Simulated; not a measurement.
Crystal: SnSb (Stistaite).

```
Sb Sn
1.0
     2.15341    1.24327    3.57375
    -2.15341    1.24327    3.57375
     0.00000   -2.48655    3.57375
Sb Sn
1 1
Direct
  0.50000 0.50000 0.50000
  0.00000 0.00000 0.00000
```

| Quantity | Value |
| --- | --- |
| Program | unnamed code |
| Task | relaxation of cell and atoms |
| Functional | RPBE |
| Potentials or basis | all-electron LAPW, scalar-relativistic |
| Basis error allowed | 0.001 eV/atom |
| k mesh | 8 × 8 × 8 |
| Occupations | fermi-dirac, width 0.05 eV |
| Spin | no spin polarisation |

At the start: volume 28.70 Å³/atom.

**Question.** How do energy, volume and symmetry change on relaxing?

**Answer.** Over 5 steps the energy falls by 17.5 meV/atom and the volume is 30.50 Å³/atom (+6.2 %); space group Fm-3m (No. 225, to 0.05 Å).

The path:
```csv
step,energy change (eV),largest force (eV/Å),volume (Å³)
1,0.0000,0.0000,57.41
2,-0.0281,0.0000,62.75
3,-0.0348,0.0000,61.18
4,-0.0349,0.0000,60.99
5,-0.0349,0.0000,60.99
```

Final structure:
```yaml
crystal:
  lattice:
    - [2.20921, 1.27549, 3.60760]
    - [-2.20921, 1.27549, 3.60760]
    - [0.00000, -2.55097, 3.60760]
  atoms:
    - { symbol: Sb, position: [0.50000, 0.50000, 0.50000] }
    - { symbol: Sn, position: [0.00000, 0.00000, 0.00000] }
```

Run time: the RPBE cell relaxation behind this (2 atoms in its input) took 22 s of wall time on one thread of AMD EPYC 9R45 (Zen 5), with a peak memory of 0.46 GiB. The command was `dft run input.yaml --threads 1 --pin off --max-ram 3072MiB --backend cpu --events-out ev --progress --plain --runs-dir out`. The host was shared, and the program was a development build.
